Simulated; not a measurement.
**K3As: checking an input**

K3As is taken as an experimental structure (space group P6_3/mmc), 8 atoms in the cell. Source: COD entry 1010297, which need not be the ambient phase.

Method: DFT, PBE, PAW, plane waves, scalar-relativistic.

```yaml
crystal:
  lattice:
    - [5.78200048, 0.0, 0.0]
    - [-2.89100024, 5.0073593, 0.0]
    - [0.0, 0.0, 10.222]
  atoms:
    - { symbol: As, position: [0.33333333, 0.66666667, 0.25] }
    - { symbol: As, position: [0.66666667, 0.33333333, 0.75] }
    - { symbol: K, position: [0.0, 0.0, 0.25] }
    - { symbol: K, position: [0.0, 0.0, 0.75] }
    - { symbol: K, position: [0.33333333, 0.66666667, 0.583] }
    - { symbol: K, position: [0.66666667, 0.33333333, 0.083] }
    - { symbol: K, position: [0.33333333, 0.66666667, 0.917] }
    - { symbol: K, position: [0.66666667, 0.33333333, 0.417] }
hamiltonian:
  xc: pbe
  pseudopotentials: { kind: paw }
basis:
  ecutwfc: 420
kpoints:
  mp_grid: { grid: [5, 5, 3] }
scf:
  occupations: { method: fermi_dirac, width: 0.03 }
  lower_state_search: "off"
  algorithm: density_mixing
  max_iter: 50
  mixing: { algorithm: broyden, ndim: 8, beta: 1.5 }
output:
  forces: true
  stress: true
```

Gaps of semilocal functionals run low against measured ones.

Launched as:
```sh
dft run input.yaml --threads 2 --pin off --max-ram 5120MiB --backend cpu --events-out ev --progress --plain --runs-dir out
```

Machine: 2 threads of Intel(R) Xeon(R) Processor @ 2.50GHz (Skylake/Cascade Lake) (shared host).

**Question.** Does the program run this input?

**Answer.** No, it refuses it: invalid value for `scf.mixing.beta`: must be finite and in (0, 1]; got 1.5

**Question.** What has to change?

**Answer.** The setting at fault is “Broyden, β 1.5, history 8”: with the default settings (MSR1 mixing, preconditioner Resta) the same cell converges in 7 iterations, with a gap of 0.19 eV on the k-mesh. Changes that cure it: β lowered to 0.375 (8 iterations).
